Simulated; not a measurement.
**CrN (Fm-3m), tetragonal deformation path**

The calculation used DFT PBEsol, scalar-relativistic, plane waves, PAW. Cutoff 420 eV, Γ-centred 22×22×22 k-points, Gaussian smearing of 0.15 eV. Collinear spins, started from moments 2.2, 0.0 μB in atom order; the magnetic state may not be the lowest. Energies are free energies at this smearing, counted from the undisturbed cell; pressure is positive in compression.

Reference structure (as given, not relaxed at this level; it stands at -12.4 GPa):

```
Cr N
1.0
     0.00000    2.07200    2.07200
     2.07200    0.00000    2.07200
     2.07200    2.07200    0.00000
Cr N
1 1
Direct
  0.00000 0.00000 0.00000
  0.50000 0.50000 0.50000
```

At fixed volume and fractional coordinates, lengths along (0.000, 0.000, 1.000) are scaled against those across it; ρ is that ratio over its starting value. The cell is metallic on the mesh throughout. At -12 GPa the given cell is far from its own equilibrium, so these figures belong to a strongly strained crystal.

```csv
ρ,ΔE (meV/atom),pressure (GPa),moment (μB/cell)
0.707,1094.1,67.3,1.93
0.850,151.6,1.6,2.14
1.000,0.0,-12.4,2.30
1.200,113.2,-1.7,1.92
1.414,370.4,?,?
```

(1) Give the withheld values.

Results:

(1) pressure (GPa) at ρ = 1.414: 32.4; moment (μB/cell) at ρ = 1.414: 1.62.

Run times: 5 of the runs behind this (PBEsol single point; inputs of 2 atoms) took 9.1 to 26 s of wall time each (median 22 s), on one thread (processor not recorded). The program was a development build.
